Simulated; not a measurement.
Polymorphs of BaIn2

Theory: DFT PBE, scalar-relativistic, plane waves, PAW. Settings: cutoff 420 eV, Γ-centred meshes no coarser than 0.19 Å⁻¹ for metals and 0.3 Å⁻¹ for insulators (2π included), Gaussian smearing.

Temperature and zero-point effects are left out. The comparison covers the computed candidates alone. The k mesh leaves about 4 meV/atom of noise in metals. No run is spin-polarised.

```tsv
#	started from	space group	atoms	V (Å³/atom)	ΔE (meV/atom)	gap on mesh (eV)
1	database cell	Imma (No. 74)	6	33.3	0	0.00
2	cuprite type	Pn-3m (No. 224)	6	77.6	1423	0.00
```

The lowest structure: Space group Imma (No. 74), orthorhombic, a = 5.329 Å, b = 8.629 Å, c = 8.703 Å. Ba is coordinated by 12 In at 3.58–3.95 Å and 4 Ba at 4.39–4.44 Å; around In lie 4 In at 3.03–3.16 Å. Its energy against the elements is -0.50 eV/atom. Energies over the elements count from the lowest elemental structures computed at the same level, with no empirical corrections.

```xyz
6
Lattice="-2.6644 4.3147 4.3513 2.6644 -4.3147 4.3513 2.6644 4.3147 -4.3513" Properties=species:S:1:pos:R:3 pbc="T T T"
Ba    0.0000    2.1574    3.9488
Ba    2.6644    2.1574    0.4025
In    0.0000    4.8928    1.4025
In    2.6644   -0.5781    2.9489
In    2.6644    3.7367   -2.9489
In    0.0000    0.5781    7.3002
```

The second: Space group Pn-3m (No. 224), cubic, a = 7.751 Å. Around Ba lie 4 In at 3.36 Å; In has 2 Ba at 3.36 Å.

Cost: 7 of the runs behind this took 3.5 s to 4.2 min of wall time each (median 77 s), on one thread of various AMD EPYC, Arm Neoverse and Intel Xeon processors (where recorded). Launch command of the longest: `dft run input.yaml --threads 1 --pin off --max-ram 2560MiB --backend cpu --events-out ev --progress --plain --runs-dir out`. Some hosts were shared, and the program was a development build.
